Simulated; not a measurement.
# WN2: dependence on the spin–orbit coupling

Method: DFT PBE, plane waves, PAW. The atoms stay where they are, in a cell that isn't relaxed at these levels; pressure is positive in compression. “Off” is scalar-relativistic.

```yaml
crystal:
  lattice:
    - [2.92256, 0.00000, 0.00000]
    - [-1.46128, 2.53101, 0.00000]
    - [0.00000, 0.00000, 7.76140]
  atoms:
    - { symbol: W, position: [0.33333, 0.66667, 0.75000] }
    - { symbol: W, position: [0.66667, 0.33333, 0.25000] }
    - { symbol: N, position: [0.00000, 0.00000, 0.90959] }
    - { symbol: N, position: [0.00000, 0.00000, 0.09041] }
    - { symbol: N, position: [0.00000, 0.00000, 0.40959] }
    - { symbol: N, position: [0.00000, 0.00000, 0.59041] }
```

| Quantity | Value |
| --- | --- |
| plane-wave cutoff | 420 eV |
| Γ-centred k-mesh | 12×12×4 |
| occupation rule | Gaussian smearing, 0.02 eV |

```tsv
spin–orbit coupling	gap on mesh (eV)	P (GPa)	largest force (eV/Å)
off	1.30	3.4	0.053
```

**Question.** What do the runs give for on?

**Answer.** They give:

```json
{"spin–orbit coupling": "on", "gap on mesh (eV)": "1.13", "P (GPa)": "3.1", "largest force (eV/Å)": "0.051"}
```

Wall time of the runs with 6 atoms in the input: PBE single point, 5.2 s; PBE single point with spin-orbit coupling, 41 s. They ran on one thread of Intel Xeon Platinum 8259CL (Skylake/Cascade Lake). Each time covers all that its run computed. The hosts were shared, and the program was a development build.
